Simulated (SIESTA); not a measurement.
Input of a SIESTA 5.4.2 run:

File MgSe.fdf:

```
SystemName                      MgSe
SystemLabel                     MgSe
NumberOfSpecies                 2
NumberOfAtoms                   2
%block ChemicalSpeciesLabel
  1  34 Se
  2  12 Mg
%endblock ChemicalSpeciesLabel

UseStructFile                   true

%block kgrid.MonkhorstPack
    8   0   0  0.0
    0   8   0  0.0
    0   0   8  0.0
%endblock kgrid.MonkhorstPack
XC.Functional                   GGA
XC.Authors                      PBE
PAO.BasisSize                   DZP
PAO.EnergyShift                 0.003 Ry
Mesh.Cutoff                     800 Ry
OccupationFunction              FD
ElectronicTemperature           0.05 eV
MaxSCFIterations                120
SCF.MustConverge                false
SCF.Mixer.Method                Pulay
SCF.Mixer.Weight                0.25
SCF.Mixer.History               8
SCF.DM.Tolerance                5.0e-05
SCF.H.Tolerance                 1.0e-03 eV
WriteForces                     true
Charge.Mulliken                 end
MD.TypeOfRun                    Broyden
MD.Steps                        40
MD.MaxForceTol                  0.02 eV/Ang
MD.MaxDispl                     0.1 Ang
WriteCoorStep                   true
AtomCoorFormatOut               Fractional
MD.VariableCell                 true
MD.MaxStressTol                 0.1 GPa
%block PAO.Basis
  Se 4
  n=4 0 2
    5.139 0.000
  n=4 1 2
    6.735 0.000
  n=3 2 2
    2.657 0.000
  n=4 2 1
    6.735
  Mg 4
  n=2 0 2
    2.604 0.000
  n=3 0 2
    8.245 0.000
  n=2 1 2
    2.943 0.000
  n=3 1 1
    8.245
%endblock PAO.Basis
```

The input MgSe.STRUCT_IN:

```
   0.0000000000     2.7255000000     2.7255000000
   2.7255000000     0.0000000000     2.7255000000
   2.7255000000     2.7255000000     0.0000000000
2
1  34    0.5000000000     0.5000000000     0.5000000000
2  12    0.0000000000     0.0000000000     0.0000000000
```

Potentials or basis: PseudoDojo 0.5 standard (PBE files), DZP (energy shift 0.003 Ry; two zetas on semicore shells).

Launch:

```sh
$ siesta < MgSe.fdf > MgSe.out 2>&1
```

Task: What does it give for the relaxed volume?

Result: 21.47 Å³/atom.

Task: Predict the space group after relaxing (to 0.05 Å).

Result: Fm-3m (No. 225).

Task: Predict the relaxed cell.

Result: a = 3.931 Å, b = 3.931 Å, c = 3.931 Å, α = 59.99°, β = 59.99°, γ = 59.99°.

Task: Estimate the band gap on the k mesh.

Result: 1.83 eV, indirect (least direct gap 2.28 eV).

Step by step:
```csv
step,energy change (eV),largest force (eV/Å),pressure (GPa),volume (Å³)
1,0.0000,0.0000,4.05,40.49
2,-0.0025,0.0000,3.88,40.59
3,-0.0282,0.0000,-0.13,43.07
4,-0.0282,0.0000,0.03,42.94
```

Caveat: the basis of atomic orbitals isn't converged, which shifts pressures, moduli and gaps. As with any semilocal functional, this PBE gap is likely too small.

Cost: the PBE cell relaxation behind this (2 atoms in its input) needed 79 s on one thread of Arm Neoverse V1. The host was shared with other jobs.
